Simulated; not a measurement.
Working through relaxations under a series of pressures of CsCaF3, space group Pm-3m

With the DFT code, driven from Python.

`cscaf3.cif`
```cif
data_CsCaF3
_cell_length_a 4.520531
_cell_length_b 4.520531
_cell_length_c 4.520531
_cell_angle_alpha 90.00000
_cell_angle_beta 90.00000
_cell_angle_gamma 90.00000
_symmetry_space_group_name_H-M 'P 1'
_symmetry_Int_Tables_number 1
loop_
_symmetry_equiv_pos_as_xyz
'x, y, z'
loop_
_atom_site_label
_atom_site_type_symbol
_atom_site_fract_x
_atom_site_fract_y
_atom_site_fract_z
Cs1 Cs    0.000000    0.000000    0.000000
Ca2 Ca    0.500000    0.500000    0.500000
F3 F    0.000000    0.500000    0.500000
F4 F    0.500000    0.000000    0.500000
F5 F    0.500000    0.500000    0.000000
```

Run as a notebook:

In [1]:
```python
import warnings

import dft as az
from ase.io import read
import numpy as np
```

In [2]:
```python
def edges_and_angles(cell):
    cell = np.asarray(cell)
    a, b, c = np.linalg.norm(cell, axis=1)
    cosines = cell[1] @ cell[2] / (b * c), cell[0] @ cell[2] / (a * c), cell[0] @ cell[1] / (a * b)
    return (a, b, c, *np.degrees(np.arccos(cosines)))
```

In [3]:
```python
warnings.simplefilter("ignore", az.DeckWarning)
```

In [4]:
```python
atoms = read("cscaf3.cif")
cscaf3 = az.Crystal.from_ase(atoms)
```

In [5]:
```python
model = cscaf3.calculation().functional("PBEsol").occupations("Fixed").kpoints(4)
```

In [6]:
```python
# H = F + PV, with 1 GPa A^3 = 1/160.21766 eV
rows = []
for pressure in [0, 5, 10, 20]:
    res = model.relax(cell=True, pressure=pressure, max_steps=60).run(threads=1)
    cell = res.lattice.cell_ang
    n_atoms = len(res.lattice.sites)
    volume = abs(np.linalg.det(cell)) / n_atoms
    enthalpy = res.report["free_energy_ev"] / n_atoms + pressure * volume / 160.21766
    rows.append((pressure, volume, enthalpy, *edges_and_angles(cell)))
    print(f"{pressure} GPa done: {volume:.4f} A^3/atom")
```
```text
0 GPa done: 18.1496 A^3/atom
5 GPa done: 16.7886 A^3/atom
10 GPa done: 15.8469 A^3/atom
20 GPa done: 14.5546 A^3/atom
```

In [7]:
```python
print(" P (GPa)  V (A^3/atom)  H (eV/atom)     a       b       c")
for row in rows:
    print("{:8.1f} {:12.4f} {:14.5f} {:7.4f} {:7.4f} {:7.4f}".format(*row[:6]))
p, v = np.array([row[0] for row in rows], float), np.array([row[1] for row in rows])
print("mean bulk modulus between rows (GPa):", np.round(-np.diff(p) / np.diff(np.log(v)), 1))
```
```text
 P (GPa)  V (A^3/atom)  H (eV/atom)     a       b       c
     0.0      18.1496    -1957.97550  4.4938  4.4938  4.4938
     5.0      16.7886    -1957.43186  4.3785  4.3785  4.3785
    10.0      15.8469    -1956.92346  4.2951  4.2951  4.2951
    20.0      14.5546    -1955.97759  4.1750  4.1750  4.1750
mean bulk modulus between rows (GPa): [ 64.1  86.6 117.6]
```

The volume falls from 18.15 Å³ an atom at 0 GPa to 14.55 at 20 GPa, by 19.8 %. Between 0 and 5 GPa, -V dP/dV is about 64 GPa, a mean over that step.

What to keep in mind:
- Total energies depend on the potentials; only differences at equal settings carry meaning.
- At a fixed pressure a relaxation lowers the enthalpy F + PV, while F alone can rise.
- The structure comes from a database of computed cells and needn't be a stable or known phase.
- Symmetry holds the cell in this phase, whether or not it is the stable one at each pressure.
- The whole script took 26 s on 1 thread of Arm Neoverse V2, on a shared host, peak memory 0.48 GiB.
